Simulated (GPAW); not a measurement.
The system is Hf.

```xyz
2
Lattice="3.1967 0.0000 0.0000 -1.5983 2.7684 0.0000 0.0000 0.0000 5.0578" Properties=species:S:1:pos:R:3 pbc="T T T"
Hf    1.5984    0.9228    3.7934
Hf    0.0000    1.8456    1.2645
```

- Program: GPAW 26.7.0
- Task: relaxation of cell and atoms
- Functional: BLYP
- Dispersion: D3(BJ)
- Potentials or basis: PAW data sets generated in the run's folder for this functional
- Cutoff: 600 eV
- Basis: pw
- k mesh: 10 × 10 × 5
- Occupations: fermi-dirac, width 0.05 eV
- Spin: no spin polarisation

At the start: pressure -4.9 GPa; volume 22.38 Å³/atom.

How do energy, volume and symmetry change on relaxing?

Over 3 steps the energy falls by 16.4 meV/atom and the volume is 21.35 Å³/atom (-4.6 %); space group P6_3/mmc (No. 194, to 0.05 Å).

Step by step:
| step | energy change (eV) | largest force (eV/Å) | pressure (GPa) | volume (Å³) |
| --- | --- | --- | --- | --- |
| 1 | 0.0000 | 0.0000 | -4.93 | 44.76 |
| 2 | -0.0172 | 0.0000 | -3.44 | 44.10 |
| 3 | -0.0328 | 0.0000 | 0.14 | 42.69 |

Final structure:
```cif
data_structure
_symmetry_space_group_name_H-M 'P 1'
_symmetry_Int_Tables_number 1
_cell_length_a 3.1478
_cell_length_b 3.1478
_cell_length_c 4.9753
_cell_angle_alpha 90.000
_cell_angle_beta 90.000
_cell_angle_gamma 120.000
_cell_volume 42.69
loop_
_atom_site_label
_atom_site_type_symbol
_atom_site_fract_x
_atom_site_fract_y
_atom_site_fract_z
_atom_site_occupancy
Hf1 Hf 0.66667 0.33333 0.75000 1
Hf2 Hf 0.33333 0.66667 0.25000 1
```

Caveat: the real-space grid changes only in steps as the cell moves; pairwise dispersion overbinds metals, which lowers pressure and volume.

Run time: the BLYP+D3(BJ) cell relaxation behind this (2 atoms in its input) took 94 s (wall time) on one thread of Arm Neoverse V1. The host was shared with other jobs.
